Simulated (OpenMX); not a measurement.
Runs of OpenMX 3.8.5 on HoSb. It takes space group Fm-3m (No. 225, cubic). The conventional cell has a = 6.130 Å, b = 6.130 Å, c = 6.130 Å, α = 90.00°, β = 90.00°, γ = 90.00°. Around Ho (site symmetry m-3m) lie 6 Sb at 3.06 Å. Sb (site symmetry m-3m) is surrounded by 6 Ho at 3.06 Å. 

```tsv
task	level	potentials or basis	cell	k mesh	max SCF cycles	grid points, held for all volumes	gap on the mesh (eV)	pressure (GPa)	moment (μB)	largest force (eV/Å)
single point	PBE	OpenMX 2013 PBE set, Ho8.0-s2p2d1f1, Sb7.0-s3p2d1, grid cutoff 700 Ry	as given	7 × 7 × 7	160	-	none	2.8	3.77	-
band structure	LDA	OpenMX 2013 LDA set, Ho8.0-s3p2d2f1, Sb7.0-s3p2d2, grid cutoff 500 Ry	as given	9 × 9 × 9	160	-	-	(a)	3.75	-
single point	PBE	OpenMX 2013 PBE set, Ho8.0-s2p2d1f1, Sb7.0-s3p2d1, grid cutoff 700 Ry	atom 2 moved by [0.0, -0.0354, -0.0354] A	7 × 7 × 7	160	-	none	-	3.77	0.28
single point	PBE	OpenMX 2013 PBE set, Ho8.0-s2p2d1f1, Sb7.0-s3p2d1, grid cutoff 700 Ry	atom 1 moved by [0.0, 0.0354, 0.0354] A	7 × 7 × 7	160	-	none	-	3.77	0.29
single point	PBE	OpenMX 2013 PBE set, Ho8.0-s2p2d1f1, Sb7.0-s3p2d1, grid cutoff 700 Ry	atom 1 moved by [0.0, -0.0354, -0.0354] A	7 × 7 × 7	160	-	none	-	3.77	0.29
single point	PBE	OpenMX 2013 PBE set, Ho8.0-s2p2d1f1, Sb7.0-s3p2d1, grid cutoff 700 Ry	atom 2 moved by [0.0, 0.0354, 0.0354] A	7 × 7 × 7	160	-	none	-	3.77	0.28
```

Alike in all rows: spin collinear, ferromagnetic start; smearing fermi-dirac 0.05 eV.

**Question.** Fill in the values left out.

**Answer.** (a) -2.9.

Caveats: the magnetic or orbital state may not be the lowest; spin-orbit coupling is left out, which moves the levels of the heavy elements; the basis of atomic orbitals isn't converged, which shifts pressures, moduli and gaps; without U or exact exchange the f levels are misplaced, which can close gaps and shift moments and volumes.

A k mesh can miss the band edges, and the runs leave out spin-orbit coupling on Ho, Sb.

A gap of «none» marks a metal or a gap under the smearing width.

Wall times with 2 atoms in the input: LDA band structure, 8.2 min on one thread of Arm Neoverse V2; PBE single point (5 runs), 12 to 14 min each on one thread of Arm Neoverse V1. Launch command: `openmx HoSb.dat -nt 1 > HoSb.std`. Each time covers all that its run computed. The hosts were shared with other jobs.
